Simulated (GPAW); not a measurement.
The system is Ge.

```xyz
4
Lattice="4.0504 0.0000 0.0000 -2.0252 3.5078 0.0000 0.0000 0.0000 10.9934" Properties=species:S:1:pos:R:3 pbc="T T T"
Ge    2.0252    1.1693    4.5606
Ge    0.0000    2.3385   10.0573
Ge    0.0000    0.0000    5.2488
Ge    0.0000    0.0000   10.7455
```

This isn't the form of Ge at room conditions, which is diamond.

```yaml
Program: GPAW 26.7.0
Task: relaxation of cell and atoms
Functional: PBEsol
Potentials_or_basis: PAW data sets generated in the run's folder for this functional
Cutoff: 600 eV
Basis: pw
k_mesh: 6 × 6 × 2
Occupations: fermi-dirac, width 0.05 eV
Spin: no spin polarisation
```

At the start: pressure -1.4 GPa; volume 39.05 Å³/atom.

**Question.** Where does the relaxation end?

**Answer.** Over 30 steps the energy falls by 430.3 meV/atom and the volume is 19.33 Å³/atom (-50.5 %); space group P6_3/mmc (No. 194, to 0.05 Å).

Step by step:
| step | energy change (eV) | largest force (eV/Å) | pressure (GPa) | volume (Å³) |
| --- | --- | --- | --- | --- |
| 1 | 0.0000 | 0.1212 | -1.43 | 156.19 |
| 2 | -0.0064 | 0.0988 | -1.28 | 155.61 |
| 3 | -0.0277 | 0.0637 | -0.09 | 151.30 |
| 4 | -0.0280 | 0.0514 | -0.15 | 151.44 |
| 5 | -0.0289 | 0.0214 | -0.25 | 151.42 |
| 6 | -0.0303 | 0.0219 | -0.30 | 150.87 |
| 7 | -0.0317 | 0.0608 | -0.24 | 149.71 |
| 8 | -0.0328 | 0.0778 | -0.11 | 148.33 |
| 9 | -0.0341 | 0.0793 | 0.05 | 146.82 |
| 10 | -0.0368 | 0.0743 | 0.30 | 144.05 |
| 11 | -0.0462 | 0.0530 | 0.92 | 136.09 |
| 12 | -0.0591 | 0.0014 | 1.62 | 127.72 |
| 13 | -0.1147 | 0.2522 | -0.61 | 123.33 |
| 14 | -0.1813 | 0.3440 | -1.57 | 118.00 |
| 15 | -0.3009 | 0.2225 | -1.66 | 112.26 |
| 16 | -0.4389 | 0.1008 | -1.67 | 106.85 |
| 17 | -0.5977 | 0.0427 | -1.88 | 101.82 |
| 18 | -0.8134 | 0.1535 | -2.01 | 97.12 |
| 19 | -1.0097 | 0.1557 | -1.91 | 92.73 |
| 20 | -1.1229 | 0.2200 | -1.16 | 88.45 |
| 21 | -1.1487 | 0.3313 | -0.11 | 84.97 |
| 22 | -1.1652 | 0.3213 | -0.84 | 85.73 |
| 23 | -1.2511 | 0.2726 | -4.06 | 87.42 |
| 24 | -1.3989 | 0.2564 | -6.18 | 87.80 |
| 25 | -1.4477 | 0.0111 | -6.73 | 87.74 |
| 26 | -1.4880 | 0.0095 | -6.18 | 86.68 |
| 27 | -1.6881 | 0.0636 | 0.77 | 77.14 |
| 28 | -1.7118 | 0.0423 | 0.14 | 77.50 |
| 29 | -1.7198 | 0.0485 | -0.24 | 77.60 |
| 30 | -1.7214 | 0.0062 | 0.05 | 77.34 |

Final structure:
```cif
data_structure
_symmetry_space_group_name_H-M 'P 1'
_symmetry_Int_Tables_number 1
_cell_length_a 3.7897
_cell_length_b 3.7897
_cell_length_c 6.2177
_cell_angle_alpha 90.000
_cell_angle_beta 90.000
_cell_angle_gamma 120.000
_cell_volume 77.34
loop_
_atom_site_label
_atom_site_type_symbol
_atom_site_fract_x
_atom_site_fract_y
_atom_site_fract_z
_atom_site_occupancy
Ge1 Ge 0.66667 0.33333 0.32095 1
Ge2 Ge 0.33333 0.66667 0.82095 1
Ge3 Ge 0.00000 0.00000 0.57132 1
Ge4 Ge 0.00000 0.00000 0.07133 1
```

Caveat: the real-space grid changes only in steps as the cell moves; the volume moved by over 15 % at a fixed basis, so the end points are rough.

Time and hardware: the PBEsol cell relaxation behind this (4 atoms in its input) took 10 min of wall time on one thread of Arm Neoverse V1. The host was shared with other jobs, which can slow a run.
